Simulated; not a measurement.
Input of a run:

The input input.yaml:

```yaml
crystal:
  lattice:
    - [3.8417188846, 0.0, 0.0]
    - [-1.9208594423, 3.3270261483, 0.0]
    - [0.0, 0.0, 6.33293273]
  atoms:
    - { symbol: Ga, position: [0.3333333333, 0.6666666667, 5.449e-05] }
    - { symbol: Ga, position: [0.6666666667, 0.3333333333, 0.50005449] }
    - { symbol: P, position: [0.3333333333, 0.6666666667, 0.37394551] }
    - { symbol: P, position: [0.6666666667, 0.3333333333, 0.87394551] }
hamiltonian:
  xc: lda
  pseudopotentials: { kind: paw }
kpoints:
  mp_grid: { grid: [8, 8, 4] }
  band_path:
    path:
      - [[0.0, 0.0, 0.0], [0.5, 0.0, 0.0], [0.3333333333, 0.3333333333, 0.0], [0.0, 0.0, 0.0], [0.0, 0.0, 0.5], [0.5, 0.0, 0.5], [0.3333333333, 0.3333333333, 0.5], [0.0, 0.0, 0.5]]
      - [[0.5, 0.0, 0.5], [0.5, 0.0, 0.0]]
      - [[0.3333333333, 0.3333333333, 0.0], [0.3333333333, 0.3333333333, 0.5]]
    npoints: 14
scf:
  occupations: { method: fermi_dirac, width: 0.05 }
  n_extra_bands: 10
output:
  forces: true
  stress: true
  eigenvalues: true
  fatbands: false
  write_density: true
  write_potential: true
  elf: true
  volumetric_format: npy
```

Potentials or basis: built-in PAW.

The run is started by

```sh
$ dft run input.yaml --threads 2 --pin off --max-ram 5632MiB --backend cpu --events-out ev --progress --plain --runs-dir out
```

(1) What does it give for the pressure?

(2) What does it give for the band gap along the path?

(3) Estimate the band gap on the k mesh.

Results:

(1) -2.8 GPa.

(2) 1.20 eV, direct.

(3) 1.20 eV, direct.

Caveat: the PAW data sets come from PBE, with cores solved anew for the run's functional, which leaves a small shift of forces and pressure.

The LDA band structure behind this (4 atoms in its input) needed 9.1 s of wall time on 2 threads of Intel Xeon at 2.7 GHz, with a peak memory of 0.45 GiB. The host was shared, so the time is rough. The program was a development build.
